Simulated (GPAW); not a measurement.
# SiC (Moissanite 3C): single point with LDA

**The experiment to reproduce.**

From “Insight into the structural, elastic and electronic properties of a new orthorhombic 6O-SiC polytype”, 2020, pmc:7200658, for a bulk crystal of SiC: band gap 2.4 eV (indirect).

The system is SiC (Moissanite 3C).

```
CELL_PARAMETERS angstrom
0.00000 2.17900 2.17900
2.17900 0.00000 2.17900
2.17900 2.17900 0.00000
ATOMIC_POSITIONS crystal
Si 0.00000 0.00000 0.00000
C 0.25000 0.25000 0.25000
```

```json
{
  "Program": "GPAW 26.7.0",
  "Task": "single point",
  "Functional": "LDA",
  "Potentials or basis": "the program's PAW data sets (release 1.2.1) made for this functional",
  "Cutoff": "650 eV",
  "Basis": "pw",
  "k mesh": "8 × 8 × 8",
  "Occupations": "fermi-dirac, width 0.05 eV",
  "Spin": "no spin polarisation",
  "Maxiter": "120",
  "Convergence": "default"
}
```

| Property | Result |
| --- | --- |
| Pressure | -3.2 GPa |
| Band gap on the k mesh | 1.31 eV, indirect (least direct gap 4.51 eV) |

Levels at points of the mesh, in eV from the valence-band top:
| k point | band 1 | band 2 | band 3 | band 4 | band 5 | band 6 | band 7 |
| --- | --- | --- | --- | --- | --- | --- | --- |
| (0.00, 0.00, 0.00) | -15.33 | 0.00 | 0.00 | 0.00 | 6.34 | 7.20 | 7.20 |
| (0.50, 0.50, 0.00) | -10.23 | -7.82 | -3.20 | -3.20 | 1.31 | 4.19 | 13.85 |
| (0.50, 0.50, 0.50) | -11.71 | -8.56 | -1.05 | -1.05 | 5.39 | 7.14 | 7.14 |

Wall time 6.9 s on 1 thread of Intel(R) Xeon(R) Platinum 8375C CPU @ 2.90GHz (Ice Lake), with other jobs on the host, peak memory 0.13 GiB.

Measured gap of SiC: 2.4 eV (indirect; quoted in “Insight into the structural, elastic and electronic properties of a new orthorhombic 6O-SiC polytype”, 2020, pmc:7200658). This calculation gives 1.31 eV (-1.09 eV). The value is that of LDA on a finite k mesh, which can miss the band edges, without temperature or zero-point motion. Semilocal functionals fall short of measured gaps as a rule.

Caveat: the cutoff is short for stress and forces, so pressures can be off by a GPa or more.
